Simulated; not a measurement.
Crystal: CrAgS2.

```
Ag Cr S
1.0
     1.74870    1.00961    6.82700
    -1.74870    1.00961    6.82700
     0.00000   -2.01922    6.82700
Ag Cr S
1 1 2
Direct
  0.84400 0.84400 0.84400
  0.00000 0.00000 0.00000
  0.26590 0.26590 0.26590
  0.72870 0.72870 0.72870
```

Program: an electronic-structure code. Alike in all runs: task density of states; potentials or basis all-electron LAPW, scalar-relativistic; spin collinear, ferromagnetic start; cell as given; k mesh 9 × 9 × 9; cutoff (eV) 265; smearing fermi-dirac 0.05 eV; basis error allowed 0.002 eV/atom.

Problem. Order these runs on this cell by their band gap on the k mesh, lowest first.
A. level PBEsol+U; U Ag d U = 2 eV, Cr d U = 2 eV
B. level PBEsol
C. level PBEsol+U; U Ag d U = 6 eV, Cr d U = 6 eV

Solution. C (0.39 eV), B (0.64 eV), A (0.80 eV).

Caveats: an odd mesh through Γ misses points on the zone boundary, where band edges often lie; a cell with one magnetic atom can't hold antiferromagnetic order, which such compounds often take; the density of states is complete only up to the lowest level of the last band computed; the magnetic state may not be the lowest (some runs); U is the effective U less J, on atomic orbitals that reach past the spheres (some runs).

Run times: 3 timed runs behind this (inputs of 4 atoms) took 65 s to 1.9 min of wall time each, on 4 threads of Arm Neoverse V2. Launch command: `dft run input.yaml --threads 4 --pin off --max-ram 12288MiB --backend cpu --events-out ev --progress --plain --runs-dir out`. The hosts were shared, and the program was a development build.
